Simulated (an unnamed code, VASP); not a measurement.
## AlAs: VASP beside the unnamed code

The input INCAR:

```
SYSTEM = AlAs
PREC = Accurate
ENCUT = 520
EDIFF = 1E-6
ISMEAR = 0
SIGMA = 0.017
LREAL = .FALSE.
LASPH = .TRUE.
NELM = 100
ALGO = Fast
ISIF = 2
LWAVE = .FALSE.
LCHARG = .FALSE.
GGA = PE
NBANDS = 11
```

The input KPOINTS:

```
Automatic mesh
0
G
  8 8 8
  0 0 0
```

POSCAR

```
AlAs
1.0
    0.0000000000      2.8304000000      2.8304000000
    2.8304000000      0.0000000000      2.8304000000
    2.8304000000      2.8304000000      0.0000000000
As Al
1 1
Direct
    0.7500000000      0.7500000000      0.7500000000
    0.0000000000      0.0000000000      0.0000000000
```

input.yaml

```yaml
crystal:
  lattice:
    - [0.0, 2.8304, 2.8304]
    - [2.8304, 0.0, 2.8304]
    - [2.8304, 2.8304, 0.0]
  atoms:
    - { symbol: As, position: [0.75, 0.75, 0.75] }
    - { symbol: Al, position: [0.0, 0.0, 0.0] }
hamiltonian:
  xc: pbe
  pseudopotentials: { kind: paw }
kpoints:
  mp_grid: { grid: [8, 8, 8] }
scf:
  occupations: { method: gaussian, width: 0.017 }
output:
  forces: true
  stress: true
  eigenvalues: true
  write_density: true
  write_potential: true
  elf: true
  volumetric_format: npy
```

Alike in both runs: task single point; functional PBE; k mesh 8 × 8 × 8; occupations gaussian, width 0.017 eV; no spin polarisation.

|  | VASP | unnamed code |
| --- | --- | --- |
| version | VASP 6.6.1 | unnamed code |
| potentials or method | VASP PAW PBE potentials, release 64 (As, Al) | unnamed-code PAW |
| plane-wave cutoff (eV) | 520 | 420 |
| valence electrons in the cell | 8 | 18 |

```tsv
	VASP	unnamed code	unnamed code less VASP
gap on the k mesh at the Fermi level (eV)	1.43	1.44	+0.010
least direct gap on the mesh (eV)	2.06	2.05	-0.007
pressure (GPa)	2.8	2.6	-0.19
```

With one functional, cell and mesh, what is left measures potentials, basis and numerics. The two sets of potentials don't hold the same shells in valence.

A k mesh can miss the band edges.

Time and hardware:

- unnamed code: 4 s of wall time on 2 threads of an Intel Xeon at 2.5 GHz (Skylake/Cascade Lake), started by `dft run input.yaml --threads 2 --pin off --max-ram 5632MiB --backend cpu --events-out ev --progress --plain --runs-dir out`.

Each time is that of a single run on a host shared with other jobs, which can slow it. A run may also have computed things that aren't shown. The unnamed code was a development build. These times show the scale of the cost.
